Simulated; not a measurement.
EuCd2P2:

```xyz
5
Lattice="4.3397 0.0000 0.0000 -2.1699 3.7583 0.0000 0.0000 0.0000 7.1326" Properties=species:S:1:pos:R:3 pbc="T T T"
Eu    0.0000    0.0000    0.0000
Cd    0.0000    2.5055    4.5535
Cd    2.1699    1.2528    2.5791
P     0.0000    2.5055    1.7620
P     2.1699    1.2528    5.3707
```

The cell is a database's computed one.

```yaml
Program: an electronic-structure code
Task: relaxation of cell and atoms
Functional: PBE
Dispersion: D3(BJ)
Potentials_or_basis: built-in PAW
Cutoff: "420 eV (not typed: the program's choice for these potentials)"
k_mesh: 7 × 7 × 4
Occupations: fermi-dirac, width 0.05 eV
Spin: collinear spin, ferromagnetic start
Starting_moments: "[7.0, 0.0, 0.0, 0.0, 0.0] μB"
```

At the start: volume 23.27 Å³/atom.

Q: Where does the relaxation end?

A: It ends after 5 steps and the volume is 22.22 Å³/atom (-4.5 %); space group P-3m1 (No. 164, to 0.05 Å); moment 6.99 μB per cell.

Step by step:
```
step  energy change (eV)  largest force (eV/Å)  volume (Å³)
   1              0.0000                0.1398       116.33
   2             -0.0432                0.0905       109.31
   3             -0.0499                0.0112       111.30
   4             -0.0501                0.0034       111.11
   5             -0.0482                0.0035       111.11
```

Final structure:
```
Eu Cd P
1.0
     4.29837    0.00000    0.00000
    -2.14918    3.72250    0.00000
     0.00000    0.00000    6.94413
Eu Cd P
1 2 2
Direct
  0.00000 0.00000 0.00000
  0.33333 0.66667 0.63907
  0.66667 0.33333 0.36093
  0.33333 0.66667 0.24070
  0.66667 0.33333 0.75930
```

Caveat: the plane-wave basis is chosen anew once the cell has moved, so the energies of steps on either side of that aren't comparable; a cell with one magnetic atom can't hold antiferromagnetic order, which such compounds often take; without U or exact exchange the f levels are misplaced, which can close gaps and shift moments and volumes; pairwise dispersion overbinds metals, which lowers pressure and volume.

The PBE+D3(BJ) cell relaxation behind this (5 atoms in its input) took 26 s on 2 threads of Intel Xeon 6975P-C (Granite Rapids), with a peak memory of 0.69 GiB. Launch command: `dft run input.yaml --threads 2 --pin off --max-ram 5632MiB --backend cpu --events-out ev --progress --plain --runs-dir out`. The host was shared with other jobs. The program was a development build.
